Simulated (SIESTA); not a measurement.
ZrS:

```
Zr S
1.0
     0.00000    2.62500    2.62500
     2.62500    0.00000    2.62500
     2.62500    2.62500    0.00000
Zr S
1 1
Direct
  0.00000 0.00000 0.00000
  0.50000 0.50000 0.50000
```

```yaml
Program: SIESTA 5.4.2
Task: single point
Functional: PBE
Potentials_or_basis: PseudoDojo 0.4 standard (PBE files)
Basis: DZP (energy shift 0.002 Ry)
Grid_cutoff: 800 Ry
Energy_shift: 0.002 Ry
k_mesh: 9 × 9 × 9
Occupations: fermi-dirac, width 0.05 eV
Spin: no spin polarisation
```

On this cell: pressure 0.7 GPa; largest force zero by symmetry; band gap on the k mesh none (metal or under the smearing width).

The same run follows on a disturbed copy (atoms moved at random, drawn with an rms of 0.05 Å):

```
Zr S
1.0
     0.00000    2.62500    2.62500
     2.62500    0.00000    2.62500
     2.62500    2.62500    0.00000
Zr S
1 1
Cartesian
  0.0001 -0.0236 0.0543
  2.5906 2.6158 2.6113
```

**Question.** What does the disturbed cell give?

**Answer.** The energy (extrapolated to zero smearing) moves by +7.1 meV/atom; pressure 1.0 GPa; largest force 0.383 eV/Å; band gap on the k mesh none (metal or under the smearing width).

Forces in eV/Å, atoms in the order of the input:
```
Zr  -0.163  0.067 -0.340
S    0.162 -0.066  0.341
```

Stress tensor (GPa, compression positive):
```
 0.79  0.03 -0.14
 0.03  0.54  0.06
-0.14  0.06  1.67
```

Caveats: semicore shells carry a single zeta, which can move pressures by several GPa and volumes by a few percent; the basis of atomic orbitals isn't converged, which shifts pressures, moduli and gaps.

Timing: of two timed runs behind this (PBE single point; inputs of 2 atoms), the shorter took 45 s of wall time and the longer 48 s, on one thread of Arm Neoverse V2. Launch command of the longer: `siesta < ZrS.fdf > ZrS.out 2>&1`. The hosts were shared with other jobs, which can slow a run.
